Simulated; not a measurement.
# SrGaSnH: stiffness from a series of strains

```yaml
crystal:
  lattice:
    - [4.48290, 0.00000, 0.00000]
    - [-2.24145, 3.88231, 0.00000]
    - [0.00000, 0.00000, 5.19120]
  atoms:
    - { symbol: Sr, position: [0.00000, 0.00000, 0.00000] }
    - { symbol: Ga, position: [0.66667, 0.33333, 0.60060] }
    - { symbol: Sn, position: [0.33333, 0.66667, 0.45210] }
    - { symbol: H, position: [0.66667, 0.33333, 0.93660] }
```

Atoms are numbered in the order listed.

The cell comes from COD entry 4124022, which wasn't checked; take it as a given geometry.

Spin–orbit coupling is left out, though it moves levels of the heavy atoms by tenths of an eV or more.

Computed with an electronic-structure code, DFT, LDA, all-electron LAPW, scalar-relativistic.

Settings: a Γ-centred 7×7×5 k mesh, Fermi–Dirac smearing of 0.03 eV, basis error target 1 meV/atom, no spin polarisation.

The strain is applied along the Cartesian axes of the cell as listed (the other components stay zero). Fractional coordinates are held (clamped ions).

σ is the change of stress from the unstrained cell, whose pressure is -3.96 GPa (positive in compression); in σ tension is positive, so slopes are stress–strain coefficients at that pressure.

Only quantities that a quadratic follows smoothly over the whole series are listed; rougher ones are left out.

| εzz | σzz (GPa) | σxx (GPa) |
| --- | --- | --- |
| -0.0200 | -1.31 | -0.22 |
| 0.0000 | 0.00 | 0.00 |
| 0.0100 | 0.59 | 0.09 |
| 0.0200 | 1.14 | 0.18 |

(1) Fit the series and read off the stiffness at zero strain.

(2) One run, at εzz = -0.0100, is withheld. Predict its row.

## Answers

(1) Least-squares fits y = p0 + p1 x + p2 x² to the rows give σzz (GPa): p1 = 61.2, p2 = -210; σxx (GPa): p1 = 9.96, p2 = -45. So C33 = 61 GPa and C13 = 10 GPa, for these axes.

(2) The fits give -0.63, -0.11; the run gave -0.63, -0.10.

Cost: 5 timed runs behind this (inputs of 4 atoms) took 62 s to 2.3 min of wall time each (median 2.1 min), on one thread of Arm Neoverse V1 or Intel Xeon 6975P-C (Granite Rapids). Launch command: `dft run input.yaml --threads 1 --pin off --max-ram 4096MiB --backend cpu --events-out ev --progress --plain --runs-dir out`. The hosts were shared with other jobs. The program was a development build.
